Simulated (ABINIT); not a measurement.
# HfTe2 (P-3m1) in ABINIT: reference runs

Reference runs on HfTe2: the cell as given and a disturbed copy.

All numbers are computed with ABINIT 10.8.3 (patched build); they aren't measurements. Logs are shortened: lines on timing, memory, paths and dates and some standing lists are left out, and cuts for length are marked. The log counts tension as positive stress, the text compression.

### 1 The structure

Symmetry: P-3m1, No. 164, trigonal system. Conventional cell: a = 3.992 Å, b = 3.992 Å, c = 7.032 Å, α = 90.00°, β = 90.00°, γ = 120.00°. Hf (site symmetry -3m) is surrounded by 6 Te at 2.89 Å. Around Te (site symmetry 3m) lie 3 Hf at 2.89 Å.

The cell is a database's computed one.

### 2 Single point, PBE

The input, run.abi:

```
pp_dirpath "./"
pseudos "Hf.GGA_PBE-JTH.xml, Te.GGA_PBE-JTH.xml"

structure "poscar:POSCAR"
natom 3

ecut 517.016339 eV
pawecutdg 38.0

kptopt 1
ngkpt 8 8 4
nshiftk 1
shiftk 0.0 0.0 0.0

ixc 11

nband 16
occopt 3
tsmear 0.00183747

nstep 100
tolvrs 1.0e-9

iomode 3
prtwf 0
prteig 0
prtebands 0
enunit 1
prtden 1
prtvha 1
prtvclmb 1
prtpot 1
```

The input, POSCAR:

```
HfTe2
1.0
    3.9924001523      0.0000000000      0.0000000000
   -1.9962000762      3.4575199540      0.0000000000
    0.0000000000      0.0000000000      7.0323627100
Hf Te
1 2
Direct
    0.0000000000      0.0000000000      0.0000000000  Hf
    0.6666666667      0.3333333333      0.7526993500  Te
    0.3333333333      0.6666666667      0.2473006500  Te
```

Potentials or basis: JTH PAW PBE v2.0.

Launch:

```bash
abinit run.abi > log 2>&1
```

run.abo:

```text
.Version 10.8.3 of ABINIT
 Symmetries : space group P-3 m 1 (#164); Bravais hP (primitive hexag.)
================================================================================
 Values of the parameters that define the memory need of the present run
     intxc =       0    ionmov =       0      iscf =      17    lmnmax =      18
     lnmax =       6     mgfft =      54  mpssoang =       3    mqgrid =    3688
     natom =       3  nloc_mem =       2    nspden =       1   nspinor =       1
    nsppol =       1      nsym =      12    n1xccc =       1    ntypat =       2
    occopt =       3   xclevel =       2
       mpw =        2612          nfft =       48600          nkpt =          35
 PAW method is used; the additional fine FFT grid is defined by:
   mgfftf=        75    nfftf =    151875
================================================================================
================================================================================

--------------------------------------------------------------------------------
------------- Echo of variables that govern the present computation ------------
--------------------------------------------------------------------------------
 -outvars: echo values of preprocessed input variables --------
            acell      1.0000000000E+00  1.0000000000E+00  1.0000000000E+00 Bohr
              amu      1.78490000E+02  1.27600000E+02
             ecut      1.90000000E+01 Hartree
           enunit           1
              ixc          11
         kptrlatt        8    0    0      0    8    0      0    0    4
          kptrlen      5.31569582E+01
            natom           3
            nband          16
            ngfft          30      30      54
          ngfftdg          45      45      75
             nkpt          35
            nstep         100
             nsym          12
           ntypat           2
           occopt           3
        pawecutdg      3.80000000E+01 Hartree
         pawxcdev           0
        prtebands           0
           prteig           0
           prtpot           1
         prtvclmb           1
           prtvha           1
            prtwf           0
            rprim      7.5445428729E+00  0.0000000000E+00  0.0000000000E+00
                      -3.7722714365E+00  6.5337657879E+00  0.0000000000E+00
                       0.0000000000E+00  0.0000000000E+00  1.3289239540E+01
          spgroup         164
           tolvrs      1.00000000E-09
           tsmear      1.83747000E-03 Hartree
            typat      1  2  2
           useylm           1
           xangst      0.0000000000E+00  0.0000000000E+00  0.0000000000E+00
                       1.9962000761E+00  1.1525066513E+00  5.2932548408E+00
                      -3.3333395283E-11  2.3050133027E+00  1.7391078692E+00
            xcart      0.0000000000E+00  0.0000000000E+00  0.0000000000E+00
                       3.7722714364E+00  2.1779219293E+00  1.0002801964E+01
                      -6.2990987931E-11  4.3558438586E+00  3.2864375762E+00
             xred      0.0000000000E+00  0.0000000000E+00  0.0000000000E+00
                       6.6666666667E-01  3.3333333333E-01  7.5269935000E-01
                       3.3333333333E-01  6.6666666667E-01  2.4730065000E-01
            znucl       72.00000   52.00000

================================================================================

 chkinp: Checking input parameters for consistency.

================================================================================
== DATASET  1 ==================================================================

--- !DatasetInfo
iteration_state: {dtset: 1, }
dimensions: {natom: 3, nkpt: 35, mband: 16, nsppol: 1, nspinor: 1, nspden: 1, mpw: 2612, }
cutoff_energies: {ecut:  19.0, pawecutdg:  38.0, }
electrons: {nelect:   2.40000000E+01, charge:   0.00000000E+00, occopt:   3.00000000E+00, tsmear:   1.83747000E-03, }
meta: {optdriver: 0, ionmov: 0, optcell: 0, iscf: 17, paral_kgb: 0, }
...

 Exchange-correlation functional for the present dataset will be:
  GGA: Perdew-Burke-Ernzerhof functional - ixc=11
  J.P.Perdew, K.Burke, M.Ernzerhof, PRL 77, 3865 (1996)

 Real(R)+Recip(G) space primitive vectors, cartesian coordinates (Bohr,Bohr^-1):
 R(1)=  7.5445429  0.0000000  0.0000000  G(1)=  0.1325461  0.0765255  0.0000000
 R(2)= -3.7722714  6.5337658  0.0000000  G(2)=  0.0000000  0.1530511  0.0000000
 R(3)=  0.0000000  0.0000000 13.2892395  G(3)=  0.0000000  0.0000000  0.0752489
 Unit cell volume ucvol=  6.5508344E+02 bohr^3
 Angles (23,13,12)=  9.00000000E+01  9.00000000E+01  1.20000000E+02 degrees

 Coarse grid specifications (used for wave-functions):

 getcut: wavevector=  0.0000  0.0000  0.0000  ngfft=  30  30  54
         ecut(hartree)=     19.000   => boxcut(ratio)=   2.02800

 Fine grid specifications (used for densities):

 getcut: wavevector=  0.0000  0.0000  0.0000  ngfft=  45  45  75
         ecut(hartree)=     38.000   => boxcut(ratio)=   2.00666

--- Pseudopotential description ------------------------------------------------
- pspini: atom type   1  psp file is ./Hf.GGA_PBE-JTH.xml
 Pseudopotential format is: paw10
 basis_size (lnmax)=  6 (lmn_size= 18), orbitals=   0   0   1   1   2   2
 Spheres core radius: rc_sph= 2.41119446
 Shapefunction is SIN type: shapef(r)=[sin(pi*r/rshp)/(pi*r/rshp)]**2
 Radius for shape functions =  2.41119446
 Compensation charge density is not taken into account in XC energy/potential

- pspini: atom type   2  psp file is ./Te.GGA_PBE-JTH.xml
 Pseudopotential format is: paw10
 basis_size (lnmax)=  4 (lmn_size=  8), orbitals=   0   0   1   1
 Spheres core radius: rc_sph= 2.31107438
 Shapefunction is SIN type: shapef(r)=[sin(pi*r/rshp)/(pi*r/rshp)]**2
 Radius for shape functions =  2.10488624
 Compensation charge density is not taken into account in XC energy/potential

   7.51578292E+03                                ecore*ucvol(ha*bohr**3)
--------------------------------------------------------------------------------

[... 7 lines left out ...]

     iter   Etot(hartree)      deltaE(h)  residm     nres2
 ETOT  1  -65.854324527134    -6.585E+01 3.058E+00 2.207E+00
 ETOT  2  -66.776097223261    -9.218E-01 5.309E-02 1.144E+00
 ETOT  3  -66.769244896612     6.852E-03 2.009E-02 1.651E-01
 ETOT  4  -66.769318975760    -7.408E-05 2.274E-03 2.830E-02
 ETOT  5  -66.769265266654     5.371E-05 1.963E-03 2.548E-03
 ETOT  6  -66.769282793472    -1.753E-05 1.194E-03 5.724E-04
 ETOT  7  -66.769287308933    -4.515E-06 6.797E-04 8.965E-05
 ETOT  8  -66.769289418265    -2.109E-06 6.205E-04 1.283E-05
 ETOT  9  -66.769289774671    -3.564E-07 3.172E-04 8.523E-07
 ETOT 10  -66.769289801818    -2.715E-08 3.492E-04 1.165E-07
 ETOT 11  -66.769289803951    -2.133E-09 2.578E-04 3.433E-08
 ETOT 12  -66.769289804736    -7.854E-10 3.601E-04 2.622E-09
 ETOT 13  -66.769289804778    -4.171E-11 2.490E-04 2.938E-10

 At SCF step   13       nres2   =  2.94E-10 < tolvrs=  1.00E-09 =>converged.

 Cartesian components of stress tensor (hartree/bohr^3)
  sigma(1 1)= -7.75111941E-06  sigma(3 2)=  0.00000000E+00
  sigma(2 2)= -7.75111977E-06  sigma(3 1)=  0.00000000E+00
  sigma(3 3)= -4.71440870E-05  sigma(2 1)=  2.53161876E-13

--- !ResultsGS
iteration_state: {dtset: 1, }
comment   : Summary of ground state results
lattice_vectors:
- [  7.5445429,   0.0000000,   0.0000000, ]
- [ -3.7722714,   6.5337658,   0.0000000, ]
- [  0.0000000,   0.0000000,  13.2892395, ]
lattice_lengths: [   7.54454,    7.54454,   13.28924, ]
lattice_angles: [ 90.000,  90.000, 120.000, ] # degrees, (23, 13, 12)
lattice_volume:   6.5508344E+02
convergence: {deltae: -4.171E-11, res2:  2.938E-10, residm:  2.490E-04, diffor: null, }
etotal    :  -6.67692898E+01
entropy   :   0.00000000E+00
fermie    :  -2.13299270E-01
cartesian_stress_tensor: # hartree/bohr^3
- [ -7.75111941E-06,   2.53161876E-13,   0.00000000E+00, ]
- [  2.53161876E-13,  -7.75111977E-06,   0.00000000E+00, ]
- [  0.00000000E+00,   0.00000000E+00,  -4.71440870E-05, ]
pressure_GPa:   6.1437E-01
xred      :
- [  0.0000E+00,   0.0000E+00,   0.0000E+00, Hf]
- [  6.6667E-01,   3.3333E-01,   7.5270E-01, Te]
- [  3.3333E-01,   6.6667E-01,   2.4730E-01, Te]
cartesian_forces: # hartree/bohr
- [  3.54111439E-29,  -6.16558631E-29,  -0.00000000E+00, ]
- [  3.58293857E-29,  -1.03108565E-28,  -4.00587322E-03, ]
- [ -7.12405296E-29,   1.64764428E-28,   4.00587322E-03, ]
force_length_stats: {min:   7.11012979E-29, max:   4.00587322E-03, mean:   2.67058215E-03, }
...

 Integrated electronic density in atomic spheres:
 ------------------------------------------------
 Atom  Sphere_radius  Integrated_density
    1        2.41119          9.34527990
    2        2.31107          3.17202989
    3        2.31107          3.17202989

================================================================================

 ----iterations are completed or convergence reached----

 Mean square residual over all n,k,spin=   17.195E-07; max=  24.902E-05
 reduced coordinates (array xred) for    3 atoms
       0.000000000000      0.000000000000      0.000000000000
       0.666666666667      0.333333333333      0.752699350000
       0.333333333333      0.666666666667      0.247300650000
 rms dE/dt=  2.5095E-02; max dE/dt=  5.3235E-02; dE/dt below (all hartree)
    1       0.000000000000     -0.000000000000      0.000000000000
    2       0.000000000000      0.000000000000      0.053235008823
    3       0.000000000000     -0.000000000000     -0.053235008823

 cartesian coordinates (angstrom) at end:
    1      0.00000000000000     0.00000000000000     0.00000000000000
    2      1.99620007613333     1.15250665133333     5.29325484078124
    3     -0.00000000003333     2.30501330266667     1.73910786921876

 cartesian forces (hartree/bohr) at end:
    1      0.00000000000000    -0.00000000000000    -0.00000000000000
    2      0.00000000000000    -0.00000000000000    -0.00400587322269
    3     -0.00000000000000     0.00000000000000     0.00400587322269
 frms,max,avg= 1.8883867E-03 4.0058732E-03   0.000E+00  0.000E+00  0.000E+00 h/b

 cartesian forces (eV/Angstrom) at end:
    1      0.00000000000000    -0.00000000000000    -0.00000000000000
    2      0.00000000000000    -0.00000000000000    -0.20599028329857
    3     -0.00000000000000     0.00000000000000     0.20599028329857
 frms,max,avg= 9.7104751E-02 2.0599028E-01   0.000E+00  0.000E+00  0.000E+00 e/A
 length scales=  1.000000000000  1.000000000000  1.000000000000 bohr
              =  0.529177210544  0.529177210544  0.529177210544 angstroms
 Fermi (or HOMO) energy (eV) =  -5.80417   Average Vxc (eV)=  -9.22643
 Eigenvalues (   eV  ) for nkpt=  35  k points:
 kpt#   1, nband= 16, wtk=  0.00391, kpt=  0.0000  0.0000  0.0000 (reduced coord)
 -68.86545  -37.43191  -37.43191  -37.42995  -17.89525  -16.62173  -10.77032   -8.02230
  -8.02230   -6.06835   -5.53797   -5.53797   -4.93750   -4.91388   -4.91388   -1.77042
 prteigrs : prtvol=0 or 1, do not print more k-points.

--- !EnergyTerms
iteration_state     : {dtset: 1, }
comment             : Components of total free energy in Hartree
kinetic             :  1.01147343214829E+01
hartree             :  1.78437853637194E+01
xc                  : -1.71377816880839E+01
Ewald energy        : -4.19162367180067E+01
psp_core            :  1.14730161440728E+01
local_psp           : -2.46237728888823E+01
PAW spherical_terms : -2.25228195287133E+01
internal            : -6.67690749944112E+01
'-kT*entropy'       : -2.19847738687710E-04
total_energy        : -6.67692948421498E+01
total_energy_eV     : -1.81688507132153E+03
...

--- !EnergyTermsDC
iteration_state     : {dtset: 1, }
comment             : '"Double-counting" decomposition of free energy'
band_energy         : -1.94939831281955E+01
Ewald energy        : -4.19162367180067E+01
psp_core            :  1.14730161440728E+01
xc_dc               : -2.50663970027950E+01
PAW spherical_terms :  8.23453074788496E+00
internal            : -6.67690699570395E+01
'-kT*entropy'       : -2.19847738687710E-04
total_energy_dc     : -6.67692898047782E+01
total_energy_dc_eV  : -1.81688493424766E+03
...

--- !EnergyTermsWithPAWCore
iteration_state     : {dtset: 1, }
comment             : 'Components of total free energy, including PAW core contributions'
Total energy        : -2.86677713217811E+04
Total energy DC     : -2.86677713167438E+04
Total energy (eV)   : -7.80089798248444E+05
Total energy DC (eV): -7.80089798111370E+05
...

 Cartesian components of stress tensor (hartree/bohr^3)
  sigma(1 1)= -7.75111941E-06  sigma(3 2)=  0.00000000E+00
  sigma(2 2)= -7.75111977E-06  sigma(3 1)=  0.00000000E+00
  sigma(3 3)= -4.71440870E-05  sigma(2 1)=  2.53161876E-13

-Cartesian components of stress tensor (GPa)         [Pressure=  6.1437E-01 GPa]
- sigma(1 1)= -2.28045806E-01  sigma(3 2)=  0.00000000E+00
- sigma(2 2)= -2.28045817E-01  sigma(3 1)=  0.00000000E+00
- sigma(3 3)= -1.38702693E+00  sigma(2 1)=  7.44827953E-09

== END DATASET(S) ==============================================================
================================================================================

 -outvars: echo values of variables after computation  --------
            acell      1.0000000000E+00  1.0000000000E+00  1.0000000000E+00 Bohr
           etotal     -6.6769289805E+01
            fcart      3.5411143887E-29 -6.1655863097E-29 -0.0000000000E+00
                       3.5829385744E-29 -1.0310856479E-28 -4.0058732227E-03
                      -7.1240529631E-29  1.6476442789E-28  4.0058732227E-03
            rprim      7.5445428729E+00  0.0000000000E+00  0.0000000000E+00
                      -3.7722714365E+00  6.5337657879E+00  0.0000000000E+00
                       0.0000000000E+00  0.0000000000E+00  1.3289239540E+01
           strten     -7.7511194098E-06 -7.7511197676E-06 -4.7144086974E-05
                       0.0000000000E+00  0.0000000000E+00  2.5316187570E-13
           xangst      0.0000000000E+00  0.0000000000E+00  0.0000000000E+00
                       1.9962000761E+00  1.1525066513E+00  5.2932548408E+00
                      -3.3333395283E-11  2.3050133027E+00  1.7391078692E+00
             xred      0.0000000000E+00  0.0000000000E+00  0.0000000000E+00
                       6.6666666667E-01  3.3333333333E-01  7.5269935000E-01
                       3.3333333333E-01  6.6666666667E-01  2.4730065000E-01
 Calculation completed.
```

Wall time 98 s (1 thread of Intel Xeon at 2.70GHz, shared host); peak memory 0.18 GiB.

Results:

| Item | Value |
| --- | --- |
| Free energy | -1816.8849 eV |
| Pressure | 0.6 GPa |
| Largest force | 0.206 eV/Å |
| Band gap on the k mesh | none (metal or under the smearing width) |
| Valence electrons inside the program's atomic spheres | Hf 9.35; Te 3.17 |

Forces in eV/Å, atoms in the order of the input:
```
Hf   0.000  0.000  0.000
Te   0.000  0.000 -0.206
Te   0.000  0.000  0.206
```

Levels at points of the mesh, in eV from the Fermi level:
| k point | band 10 | band 11 | band 12 | band 13 | band 14 | band 15 |
| --- | --- | --- | --- | --- | --- | --- |
| (0.00, 0.00, 0.00) | -0.26 | 0.27 | 0.27 | 0.87 | 0.89 | 0.89 |
| (0.50, 0.00, 0.00) | -2.36 | -2.23 | -1.30 | 0.11 | 2.37 | 2.37 |
| (0.00, 0.00, 0.50) | -2.19 | 0.14 | 0.14 | 0.87 | 0.87 | 1.34 |
| (0.50, 0.00, 0.50) | -2.35 | -1.37 | -1.08 | -0.08 | 2.36 | 2.39 |

Caveat: this functional lacks dispersion, which binds the layers, so the pressure and a relaxed spacing across them are unreliable. The run has no spin-orbit coupling, so splittings on Hf, Te are missing.

(Continued in part 2 of 2.)
